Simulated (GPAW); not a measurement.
# ZnSe (Stilleite) (F-43m) in GPAW: a series of runs, part 2 of 3

GPAW 26.7.0.

**3. Equation of state, M06-L+D4**

run.py

```python
from ase.calculators.mixing import SumCalculator
from ase.eos import EquationOfState
from ase.io import Trajectory, read
from ase.units import GPa
from dftd4.ase import DFTD4
from gpaw import GPAW, PW

atoms = read('ZnSe.cif')

traj = Trajectory('eos.traj', 'w')
volumes, energies = [], []
for x in [0.94, 0.96, 0.98, 1.0, 1.02, 1.04, 1.06]:
    a = atoms.copy()
    a.set_cell(atoms.cell * x**(1 / 3), scale_atoms=True)
    calc = GPAW(mode=PW(600),
                xc='M06-L',
                kpts={'size': (7, 7, 7), 'gamma': True},
                occupations={'name': 'fermi-dirac', 'width': 0.05},
                nbands=18,
                convergence={'density': 1e-05, 'energy': 1e-05},
                maxiter=150,
                txt=f'eos-{x:.2f}.txt')
    a.calc = SumCalculator([calc, DFTD4(method='m06l')])
    energies.append(a.get_potential_energy())
    volumes.append(a.get_volume())
    p = -a.get_stress()[:3].mean() / GPa
    calc.write(f'eos-{x:.2f}.gpw')
    traj.write(a)
    print(f'{x:.2f} {volumes[-1]:10.4f} A^3 {energies[-1]:14.6f} eV {p:9.3f} GPa', flush=True)

v0, e0, B = EquationOfState(volumes, energies, eos='birchmurnaghan').fit()
print(f'V0 = {v0:.4f} A^3, E0 = {e0:.6f} eV, B0 = {B / GPa:.2f} GPa')
```

ZnSe.cif

```cif
data_ZnSe
_cell_length_a 4.00759839
_cell_length_b 4.00759839
_cell_length_c 4.00759839
_cell_angle_alpha 60.00000000
_cell_angle_beta 60.00000000
_cell_angle_gamma 60.00000000
_space_group_name_H-M_alt 'P1'
_space_group_name_Hall 'P 1'
_space_group_IT_number 1
loop_
_space_group_symop_operation_xyz
'x,y,z'
loop_
_atom_site_label
_atom_site_type_symbol
_atom_site_symmetry_multiplicity
_atom_site_Wyckoff_symbol
_atom_site_fract_x
_atom_site_fract_y
_atom_site_fract_z
_atom_site_occupancy
Se1 Se 1 a 0.7500000000 0.7500000000 0.7500000000 1
Zn1 Zn 1 a 0.0000000000 0.0000000000 0.0000000000 1
```

Potentials or basis: GPAW PAW data sets (gpaw-data 1.2.1), pw.

The run is started by

```sh
> OMP_NUM_THREADS=1 python run.py
```

The log of the run:

```text
__  _  _
 | _ |_)|_||  |
 |__||  | ||/\| - 26.7.0

Input parameters:
  mode=PW(ecut=600.0),
  convergence={'density': 1e-05, 'energy': 1e-05},
  kpts=MonkhorstPack(size=(7, 7, 7), gamma=True),
  maxiter=150,
  nbands=18,
  occupations=Occupations(name='fermi-dirac', width=0.05),
  xc=XC(name='M06-L')

Diagonalizing LCAO Hamiltonian
Converting LCAO to pw mode

                        Se

       Zn

Atoms  # Å, Bohr magnetons
|   | symbol |        x |        y |        z |    initial magnetic moments |
|---|--------|----------|----------|----------|-----------------------------|
| 0 |     Se | 5.888682 | 3.399832 | 2.404044 | ( 0.0000,  0.0000,  0.0000) |
| 1 |     Zn | 0.000000 | 0.000000 | 0.000000 | ( 0.0000,  0.0000,  0.0000) |

Unit cell  # Å
| periodic |        x |        y |        z |  lengths |    angles |
|----------|----------|----------|----------|----------|-----------|
|      yes | 3.925788 | 0.000000 | 0.000000 | 3.925788 | 60.000000 |
|      yes | 1.962894 | 3.399832 | 0.000000 | 3.925788 | 60.000000 |
|      yes | 1.962894 | 1.133277 | 3.205392 | 3.925788 | 60.000000 |

Number of symmetries: 24
Symmetry operations  # r_c * U_cc + t_c -> r_c
|    | kind |            matrix            |
|----|------|------------------------------|
|  0 |  E   |  1, 0, 0,  0, 1, 0,  0, 0, 1 |
|  1 |  σ   |  1, 0, 0,  0, 0, 1,  0, 1, 0 |
|  2 |  σ   |  1, 0,-1,  0, 1,-1,  0, 0,-1 |
|  3 |  C3  |  1, 0,-1,  0, 0,-1,  0, 1,-1 |
|  4 |  C3  |  1,-1, 0,  0,-1, 1,  0,-1, 0 |
|  5 |  σ   |  1,-1, 0,  0,-1, 0,  0,-1, 1 |
|  6 |  σ   |  0, 1, 0,  1, 0, 0,  0, 0, 1 |
|  7 |  C3  |  0, 1, 0,  0, 0, 1,  1, 0, 0 |
|  8 |  C2  |  0, 1,-1,  1, 0,-1,  0, 0,-1 |
|  9 |  S4  |  0, 1,-1,  0, 0,-1,  1, 0,-1 |
| 10 |  C3  |  0, 0, 1,  1, 0, 0,  0, 1, 0 |
| 11 |  σ   |  0, 0, 1,  0, 1, 0,  1, 0, 0 |
| 12 |  S4  |  0, 0,-1,  1, 0,-1,  0, 1,-1 |
| 13 |  C3  |  0, 0,-1,  0, 1,-1,  1, 0,-1 |
| 14 |  S4  |  0,-1, 1,  1,-1, 0,  0,-1, 0 |
| 15 |  C2  |  0,-1, 1,  0,-1, 0,  1,-1, 0 |
| 16 |  C3  |  0,-1, 0,  1,-1, 0,  0,-1, 1 |
| 17 |  S4  |  0,-1, 0,  0,-1, 1,  1,-1, 0 |
| 18 |  S4  | -1, 1, 0, -1, 0, 1, -1, 0, 0 |
| 19 |  C3  | -1, 1, 0, -1, 0, 0, -1, 0, 1 |
| 20 |  C3  | -1, 0, 1, -1, 1, 0, -1, 0, 0 |
| 21 |  S4  | -1, 0, 1, -1, 0, 0, -1, 1, 0 |
| 22 |  σ   | -1, 0, 0, -1, 1, 0, -1, 0, 1 |
| 23 |  C2  | -1, 0, 0, -1, 0, 1, -1, 1, 0 |

BZ-sampling:
  Number of BZ points: 343
  Number of IBZ points: 20

  Monkhorst-Pack size: [7, 7, 7]
  Monkhorst-Pack shift: [0, 0, 0]

K-points  # in reciprocal-cell coordinates
|     |                                coordinates |     weight |
|-----|--------------------------------------------|------------|
|   0 | (  0.00000000,   0.00000000,   0.00000000) | 0.00291545 |
|   1 | (  0.14285714,   0.14285714,   0.00000000) | 0.01749271 |
|   2 | (  0.14285714,   0.14285714,   0.14285714) | 0.02332362 |
|   3 | (  0.28571429,   0.14285714,   0.14285714) | 0.03498542 |
|   4 | (  0.28571429,   0.28571429,   0.00000000) | 0.01749271 |
|   5 | (  0.28571429,   0.28571429,   0.14285714) | 0.06997085 |
|   6 | (  0.28571429,   0.28571429,   0.28571429) | 0.02332362 |
|   7 | (  0.42857143,  -0.28571429,  -0.28571429) | 0.03498542 |
|   8 | (  0.42857143,   0.28571429,  -0.42857143) | 0.13994169 |
|   9 | (  0.42857143,   0.28571429,  -0.28571429) | 0.06997085 |
| ... |                                            |            |
|  19 | (  0.42857143,   0.42857143,   0.42857143) | 0.02332362 |

Plane wave coefficients: 1442
Cutoff: 600.0 eV

Spin-components: 1 (collinear spins)
Bands:           18
Projectors:      11
Spin-degeneracy: 2
Datatype:        complex128

Parallelization:
  kpt:    1
  domain: 1
  band:   1

Density:
  Valence electrons: 18.0
  Components: 1
  Grid points: [24 24 24]
  Charge: 0.0  # |e|

Potential:
  Grid points: [24 24 24]

species:
  Se:
    name:    Selenium
    Z:       34.0
    valence: 6
    core:    28
    charge:  0.0  # [|e|]
    compensation charges:
      type: gauss
      rc: 0.27  # [Å]
      lmax: 2
    cutoffs:
      filter: 1.77  # [Å]
      core: 2.67  # [Å]
    projectors
    | kind |    occ | energy [eV] | rcut [Å] |
    |------|--------|-------------|----------|
    |   4s |  2.000 |     -17.277 |    0.847 |
    |   4p |  4.000 |      -6.512 |    1.005 |
    |    s |        |       9.935 |    0.847 |
    |    p |        |      20.699 |    1.005 |
    |    d |        |       0.000 |    0.847 |

    Using partial waves for Se as LCAO basis

  Zn:
    name:    Zinc
    Z:       30.0
    valence: 12
    core:    18
    charge:  0.0  # [|e|]
    compensation charges:
      type: gauss
      rc: 0.37  # [Å]
      lmax: 2
    cutoffs:
      filter: 2.14  # [Å]
      core: 2.28  # [Å]
    projectors
    | kind |    occ | energy [eV] | rcut [Å] |
    |------|--------|-------------|----------|
    |   4s |  2.000 |      -5.977 |    1.286 |
    |   4p |  0.000 |      -1.117 |    1.270 |
    |   3d | 10.000 |     -10.142 |    1.180 |
    |    s |        |      21.234 |    1.286 |
    |    p |        |      26.095 |    1.270 |
    |    d |        |      17.070 |    1.180 |

    Using partial waves for Zn as LCAO basis

Reference energy: -114964.858784  # eV

eigensolver:
  PPCG
  Converge bands: occupied
  niter=2

density mixing:
  MSR1-Mixer
  Pratt-step length: 0.05
  Maximum mixing coefficient: 0.75
  Old densities: 10
  SVD Regularization: 0.005
  Good broyden scale: 1.0
  Trust region scale: 1.0
  Backstep threshold: 4.0
  History deletion threshold: 6.0
  Fourier metric: weight=20.0, sigma=0.015

occupation numbers:
  Fermi-Dirac:
    width: 0.0500  # eV

poisson solver:
  ecut: 4800.0  # eV

xc functional:
  name: M06-L with 2 nearest neighbor stencil

convergence criteria:
- Maximum integral of absolute [dens]ity change: 1e-05 electrons / valence electron
- Maximum [total energy] change in last 3 cyles: 1e-05 eV / valence electron
- Maximum integral of absolute [eigenst]ate change: 4e-08 eV^2 / valence electron
maximum number of iterations: 150

SCF iterations
|iter     | |      energy | eigst |  dens |
|---------|-|-------------|-------|-------|
|iter:   1| |  -44.363179 | +2.20 |       |
|iter:   2| |  -13.151743 | +1.79 | -0.62 |
|iter:   3| |  -17.227685 | +0.97 | -1.13 |
|iter:   4| |  -17.348576 | -1.59 | -1.30 |
|iter:   5| |  -17.426635 | -1.72 | -1.39 |
|iter:   6| |  -17.468304 | -1.85 | -1.63 |
|iter:   7| |  -17.478336 | -2.24 | -1.86 |
|iter:   8| |  -17.484461 | -2.64 | -2.18 |
|iter:   9| |  -17.484268 | -3.19 | -2.35 |
|iter:  10| |  -17.484315 | -4.10 | -2.49 |
|iter:  11| |  -17.484876 | -4.13 | -2.52 |
|iter:  12| |  -17.485558 | -2.55 | -2.64 |
|iter:  13| |  -17.484525 | -3.94 | -2.72 |
|iter:  14| |  -17.484647 | -3.80 | -3.08 |
|iter:  15| |  -17.484616c| -4.65 | -3.80 |
|iter:  16| |  -17.484609c| -3.90 | -4.32 |
|iter:  17| |  -17.484596c| -5.42 | -4.65 |
|iter:  18| |  -17.484595c| -6.99 | -4.91 |
|iter:  19| |  -17.484595c| -7.09 | -5.56c|
|iter:  20| |  -17.484595c| -7.09 | -5.80c|
|iter:  21| |  -17.484595c| -7.58c| -6.19c|

Converged in 21 steps
Energy contributions relative to reference atoms: (reference = -114964.858784)

Energy contributions:
  Kinetic:          44.137771
  Coulomb:         -39.657093
  Zero:              0.905682
  External:          0.000000
  Xc:              -22.870955
  Entropy:          -0.000000
  Spinorbit:         0.000000
  ----------------------------
  Free energy:     -17.484595
  Extrapolated:    -17.484595

dipole moment: (-9.594889, -5.539612, -3.917097)  # |e|*Ang

Fermi level: 5.591
Eigenvalues  # (at kpt = [0.000, 0.000, 0.000])
| band index |      eig [eV] | occ [0-2] |
|------------|---------------|-----------|
|          0 |        -9.518 |     2.000 |
|          1 |        -2.230 |     2.000 |
|          2 |        -2.230 |     2.000 |
|          3 |        -2.230 |     2.000 |
|          4 |        -1.807 |     2.000 |
|          5 |        -1.807 |     2.000 |
[... 10 lines left out ...]
|         16 |        18.254 |     0.000 |
|         17 |        18.254 |     0.000 |

Gap: 1.883 eV
Transition (v -> c):
  (s=0, k=0, n=8, [0.00, 0.00, 0.00]) -> (s=0, k=0, n=9, [0.00, 0.00, 0.00])
No difference between direct/indirect transitions

Stress tensor  # eV/Ang^3
|         x |         y |         z |
|-----------|-----------|-----------|
| -0.049394 |  0.000000 |  0.000000 |
|  0.000000 | -0.049394 |  0.000000 |
|  0.000000 |  0.000000 | -0.049394 |

# Writing to eos-0.94.gpw (mode='')
```

What came out:

```yaml
Equilibrium_volume: "23.37 Å³/atom (rough: see the caveat)"
Bulk_modulus: 70 GPa (rough)
```

Energy against volume, from the lowest point:
```csv
volume (Å³/atom),energy (meV/atom)
21.391,42.84
21.846,24.30
22.301,11.35
22.757,3.44
23.212,0.00
23.667,0.59
24.122,4.83
```

Caveat: the PAW data sets were made with another functional, which shifts forces and pressure a little.

**4. Equation of state, BP86**

run.py: that of step 3 with these lines changed.

```diff
@@ -1,2 +1 @@
-from ase.calculators.mixing import SumCalculator
 from ase.eos import EquationOfState
@@ -4,6 +3,7 @@
 from ase.units import GPa
-from dftd4.ase import DFTD4
-from gpaw import GPAW, PW
+from gpaw import GPAW, PW, setup_paths
 
-atoms = read('ZnSe.cif')
+setup_paths.insert(0, '.')
+
+atoms = read('ZnSe.xyz')
 
@@ -15,3 +15,3 @@
     calc = GPAW(mode=PW(600),
-                xc='M06-L',
+                xc='GGA_X_B88+GGA_C_P86',
                 kpts={'size': (7, 7, 7), 'gamma': True},
@@ -22,4 +22,4 @@
                 txt=f'eos-{x:.2f}.txt')
-    a.calc = SumCalculator([calc, DFTD4(method='m06l')])
-    energies.append(a.get_potential_energy())
+    a.calc = calc
+    energies.append(a.get_potential_energy(force_consistent=True))
     volumes.append(a.get_volume())
```

ZnSe.xyz

```xyz
2
Lattice="0.0000000000 2.8338000000 2.8338000000 2.8338000000 0.0000000000 2.8338000000 2.8338000000 2.8338000000 0.0000000000" Properties=species:S:1:pos:R:3 pbc="T T T"
Se     4.2507000000      4.2507000000      4.2507000000
Zn     0.0000000000      0.0000000000      0.0000000000
```

Potentials or basis: PAW data sets generated in the run's folder for this functional, pw.

The run is started by

```sh
> gpaw-setup -f GGA_X_B88+GGA_C_P86 Se Zn
> OMP_NUM_THREADS=1 python run.py
```

The log of the run:

```text
__  _  _
 | _ |_)|_||  |
 |__||  | ||/\| - 26.7.0

Input parameters:
  mode=PW(ecut=600.0),
  convergence={'density': 1e-05, 'energy': 1e-05},
  kpts=MonkhorstPack(size=(7, 7, 7), gamma=True),
  maxiter=150,
  nbands=18,
  occupations=Occupations(name='fermi-dirac', width=0.05),
  xc=XC(name='GGA_X_B88+GGA_C_P86')

Diagonalizing LCAO Hamiltonian
Converting LCAO to pw mode

                    Se

       Zn

Atoms  # Å, Bohr magnetons
|   | symbol |        x |        y |        z |    initial magnetic moments |
|---|--------|----------|----------|----------|-----------------------------|
| 0 |     Se | 4.163927 | 4.163927 | 4.163927 | ( 0.0000,  0.0000,  0.0000) |
| 1 |     Zn | 0.000000 | 0.000000 | 0.000000 | ( 0.0000,  0.0000,  0.0000) |

Unit cell  # Å
| periodic |        x |        y |        z |  lengths |    angles |
|----------|----------|----------|----------|----------|-----------|
|      yes | 0.000000 | 2.775951 | 2.775951 | 3.925788 | 60.000000 |
|      yes | 2.775951 | 0.000000 | 2.775951 | 3.925788 | 60.000000 |
|      yes | 2.775951 | 2.775951 | 0.000000 | 3.925788 | 60.000000 |
[... 171 lines left out ...]
|iter:   8| |   -5.798262c| -6.47 | -3.99 |
|iter:   9| |   -5.798262c| -7.63c| -5.35c|

Converged in 9 steps
Energy contributions relative to reference atoms: (reference = -114997.320994)

Energy contributions:
  Kinetic:          18.419722
  Coulomb:         -15.556347
  Zero:             -0.028349
  External:          0.000000
  Xc:               -8.633288
  Entropy:          -0.000000
  Spinorbit:         0.000000
  ----------------------------
  Free energy:      -5.798262
  Extrapolated:     -5.798262

dipole moment: (-6.841437, -6.841437, -6.841437)  # |e|*Ang

Fermi level: 5.240
Eigenvalues  # (at kpt = [0.000, 0.000, 0.000])
| band index |      eig [eV] | occ [0-2] |
|------------|---------------|-----------|
|          0 |        -9.224 |     2.000 |
|          1 |        -2.342 |     2.000 |
|          2 |        -2.342 |     2.000 |
|          3 |        -2.342 |     2.000 |
|          4 |        -1.921 |     2.000 |
|          5 |        -1.921 |     2.000 |
[... 10 lines left out ...]
|         16 |        17.693 |     0.000 |
|         17 |        17.693 |     0.000 |

Gap: 1.503 eV
Transition (v -> c):
  (s=0, k=0, n=8, [0.00, 0.00, 0.00]) -> (s=0, k=0, n=9, [0.00, 0.00, 0.00])
No difference between direct/indirect transitions

Stress tensor  # eV/Ang^3
|         x |         y |         z |
|-----------|-----------|-----------|
| -0.042199 |  0.000000 |  0.000000 |
|  0.000000 | -0.042199 | -0.000000 |
|  0.000000 | -0.000000 | -0.042199 |

# Writing to eos-0.94.gpw (mode='')
```

What came out:

- Equilibrium volume: 23.55 Å³/atom
- Bulk modulus: 57 GPa
- Pressure derivative of the bulk modulus: 4.5

Energy against volume, from the lowest point:
```csv
volume (Å³/atom),energy (meV/atom)
21.391,41.62
21.846,24.88
22.301,12.80
22.757,4.91
23.212,0.76
23.667,0.00
24.122,2.27
```

Zero-point motion and thermal expansion aren't in these numbers.

**5. Band structure, vdW-DF-cx, spin-orbit coupling, no magnetisation**

run.py

```python
import numpy as np
from ase.dft.bandgap import bandgap
from ase.io import read, write
from gpaw import GPAW, PW
from gpaw.spinorbit import soc_eigenstates

atoms = read('POSCAR')

calc = GPAW(mode=PW(600),
            xc={'name': 'vdW-DF-cx', 'backend': 'libvdwxc'},
            kpts={'size': (7, 7, 7), 'gamma': True},
            occupations={'name': 'fermi-dirac', 'width': 0.05},
            nbands=18,
            convergence={'density': 1e-05, 'energy': 1e-05},
            maxiter=150,
            txt='gpaw.txt')
atoms.calc = calc
energy = atoms.get_potential_energy()
forces = atoms.get_forces()
calc.write('gs.gpw')
write('result.traj', atoms)
print(f'Energy: {energy:.6f} eV')
print('Forces (eV/A):')
print(forces.round(4))
print('Fermi level:', round(calc.get_fermi_level(), 4), 'eV')
print(f'Gap: {bandgap(calc)[0]:.4f} eV, direct: {bandgap(calc, direct=True)[0]:.4f} eV')

path = atoms.cell.bandpath('GXWKGLUWLK,UX', npoints=100, eps=1e-4)
bs_calc = calc.fixed_density(kpts=path, symmetry='off', nbands=29,
                             convergence={'bands': 'CBM+6.0', 'eigenstates': 1e-6}, txt='bands.txt')
bs = bs_calc.band_structure()
bs.write('bs.json')
print(f'Gap on the path: {bandgap(bs_calc)[0]:.4f} eV')

soc = soc_eigenstates(bs_calc, theta=54.7, phi=45)
np.savetxt('soc_bands.dat', soc.eigenvalues(), fmt='%.4f')
mesh = soc_eigenstates('gs.gpw', theta=54.7, phi=45)
np.savetxt('soc_mesh.dat', mesh.eigenvalues(), fmt='%.4f')
print('Fermi level with spin-orbit coupling:', round(mesh.fermi_level, 4), 'eV')
```

POSCAR

```
ZnSe
1.0
    0.0000000000      2.8338000000      2.8338000000
    2.8338000000      0.0000000000      2.8338000000
    2.8338000000      2.8338000000      0.0000000000
Se Zn
1 1
Direct
    0.7500000000      0.7500000000      0.7500000000
    0.0000000000      0.0000000000      0.0000000000
```

Potentials or basis: GPAW PAW data sets (gpaw-data 1.2.1), pw.

The run is started by

```sh
> OMP_NUM_THREADS=1 python run.py
```

It converged, with:

- Free energy: 44.3398 eV
- Band gap on the k mesh: 1.14 eV, direct
- Band gap along the path: 1.14 eV, direct

Levels at the corners of the path, in eV from the valence-band top:
| point | band 15 | band 16 | band 17 | band 18 | band 19 | band 20 | band 21 | band 22 |
| --- | --- | --- | --- | --- | --- | --- | --- | --- |
| Γ | 0.00 | 0.00 | 0.00 | 0.00 | 1.14 | 1.14 | 5.58 | 5.58 |
| X | -2.40 | -2.40 | -2.22 | -2.22 | 2.77 | 2.77 | 3.31 | 3.31 |
| W | -3.03 | -2.85 | -2.78 | -2.77 | 5.21 | 5.26 | 5.41 | 5.53 |
| K | -3.30 | -3.18 | -1.92 | -1.92 | 3.40 | 3.40 | 5.38 | 5.49 |
| Γ | 0.00 | 0.00 | 0.00 | 0.00 | 1.14 | 1.14 | 5.58 | 5.58 |
| L | -1.12 | -1.12 | -0.87 | -0.87 | 2.40 | 2.40 | 6.19 | 6.19 |
| U | -3.30 | -3.18 | -1.92 | -1.92 | 3.40 | 3.40 | 5.38 | 5.49 |
| W | -3.03 | -2.85 | -2.78 | -2.77 | 5.21 | 5.26 | 5.41 | 5.53 |
| L | -1.12 | -1.12 | -0.87 | -0.87 | 2.40 | 2.40 | 6.19 | 6.19 |
| K | -3.30 | -3.18 | -1.92 | -1.92 | 3.40 | 3.40 | 5.38 | 5.49 |
| U | -3.30 | -3.18 | -1.92 | -1.92 | 3.40 | 3.40 | 5.38 | 5.49 |
| X | -2.40 | -2.40 | -2.22 | -2.22 | 2.77 | 2.77 | 3.31 | 3.31 |

Caveat: spin-orbit coupling was added after a scalar SCF, so levels and gaps hold it while energy, forces, pressure and moments don't; this program's spin-orbit splittings come out too wide for heavy elements; the PAW data sets were made with another functional, which shifts forces and pressure a little.

[end of part 2 of 3]
